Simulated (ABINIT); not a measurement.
TiSe:

```
CELL_PARAMETERS angstrom
4.17836 0.00000 0.00000
0.00000 4.17836 0.00000
0.00000 0.00000 5.98442
ATOMIC_POSITIONS crystal
Se 0.00000 0.50000 0.76056
Se 0.50000 0.00000 0.23944
Ti 0.00000 0.00000 0.00000
Ti 0.50000 0.50000 0.00000
```

The cell comes from a database or a generator and needn't be the stable form of this composition.

```yaml
Program: ABINIT 10.8.3 (patched build)
Task: single point
Functional: PBE
Potentials_or_basis: JTH PAW PBE v2.0
Cutoff: 408 eV
k_mesh: 7 × 7 × 5
Occupations: fermi-dirac, width 0.05 eV
Spin: no spin polarisation
```

On this cell: pressure 0.0 GPa; largest force 0.020 eV/Å; band gap on the k mesh none (metal or under the smearing width).

The same run follows on a disturbed copy (atoms moved at random, drawn with an rms of 0.05 Å):

```xyz
4
Lattice="4.1784 0.0000 0.0000 0.0000 4.1784 0.0000 0.0000 0.0000 5.9844" Properties=species:S:1:pos:R:3 pbc="T T T"
Se    0.0125    2.1057    4.5540
Se    2.0589   -0.0198    1.4180
Ti   -0.0068   -0.0008    0.0231
Ti    2.0926    2.1017    0.0341
```

**Question.** What does the disturbed cell give?

**Answer.** The energy (extrapolated to zero smearing) moves by +5.2 meV/atom; pressure 0.4 GPa; largest force 0.557 eV/Å; band gap on the k mesh none (metal or under the smearing width).

Forces in eV/Å, atoms in the order of the input:
```
Se  -0.083 -0.132  0.183
Se   0.223  0.297  0.415
Ti  -0.153  0.155 -0.258
Ti   0.013 -0.321 -0.340
```

Stress tensor (GPa, compression positive):
```
 0.13 -0.02  0.64
-0.02  0.52  0.90
 0.64  0.90  0.54
```

Caveats: this functional lacks dispersion, which binds the layers, so the pressure and a relaxed spacing across them are unreliable (some runs).

Of two timed runs behind this (PBE single point; inputs of 4 atoms), the shorter needed 51 s of wall time and the longer 3.6 min, on one thread of Arm Neoverse V2. Launch command: `abinit run.abi > log 2>&1`. The hosts were shared with other jobs, which can slow a run.
